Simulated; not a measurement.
Epitaxial strain in HfGeS: moduli and critical thickness

Computed with an electronic-structure code, DFT PBEsol, scalar-relativistic, plane waves, PAW. Settings: 420 eV cutoff, 10×10×6 k-mesh, Gaussian smearing of 0.10 eV, no spin polarisation.

The relaxed crystal:

```xyz
6
Lattice="3.5848 0.0000 0.0000 0.0000 3.5848 0.0000 0.0000 0.0000 7.8989" Properties=species:S:1:pos:R:3 pbc="T T T"
Hf    0.0000    1.7924    2.1757
Hf    1.7924    0.0000    5.7232
Ge    0.0000    0.0000    0.0000
Ge    1.7924    1.7924    0.0000
S     0.0000    1.7924    4.8882
S     1.7924    0.0000    3.0107
```

The a-b plane is strained alike in both directions, as on a substrate, while c and the atoms relax within the symmetry that the strain leaves. Stress is positive in compression; energies are free energies at the smearing used, per atom. In a metal the modulus and the response of c depend on the k mesh and the smearing, and in simple metals such as Al they can be off by tens of per cent.

Spin–orbit coupling is left out, which can shift energies with elements as heavy as these.

```csv
strain (%),c (Å),σ in plane (GPa),ΔE (meV/atom)
-3.0,8.0572,9.62,29.17
-2.0,7.9975,6.20,12.67
-1.0,7.9457,2.98,3.08
+0.0,7.8989,0.00,0.00
+1.0,7.8566,-2.75,2.96
+2.0,7.8158,-5.23,11.49
+3.0,7.7783,-7.49,25.13
```

Get the biaxial modulus twice, from the stresses and from the energies of the innermost pair.

From stress: M = −Δσ/Δε = (2.98 − (-2.75)) / 0.020 = 286 GPa. Two in-plane directions each store σε/2, so the energy density is Mε²: M = (mean ΔE)/(V ε²) = 3.02 meV / (16.918 Å³ × 0.010²) × 0.16022 GPa Å³/meV = 286 GPa. The two agree.

How well does Mε², with M from the stresses, predict the outermost points?

27.2 meV predicted against 29.2 computed at -3.0 %; 27.2 meV predicted against 25.1 computed at +3.0 %. Compression costs more than stretching, the usual sign of bonds that stiffen as they shorten.

How does c respond, and up to what thickness can a film with 1 % or 2 % misfit stay coherent on a thick substrate?

c answers with ε_c = −0.56 ε. In an isotropic solid that ratio is 2ν/(1 − ν), so ν = r/(2 + r) = 0.22. A film of thickness h stores Mε²h per area, 28.6 mJ/m² per nm at 1 %. The Matthews–Blakeslee balance for pure edge misfit dislocations, h = b/(8πf(1 + ν)) × (ln(h/b) + 1), with b taken as the in-plane vector a = 3.58 Å, solved by iteration, gives 4.0 nm at f = 1 % and 1.4 nm at 2 %. This is an isotropic estimate in which the moduli cancel; the real Burgers vector, glide system, anisotropy and slow kinetics can shift it by a factor of a few, mostly upward.

Wall-clock times with 6 atoms in the input, where recorded: PBEsol single point, 29 s on one thread of Arm Neoverse V1; PBEsol cell relaxation (6 runs), 77 s to 1.8 min each on one thread of Intel Xeon Platinum 8488C (Sapphire Rapids). Launch command: `dft run input.yaml --threads 1 --pin off --max-ram 2560MiB --backend cpu --events-out ev --progress --plain --runs-dir out`. Each time covers all that its run computed. The hosts were shared with other jobs. The program was a development build.
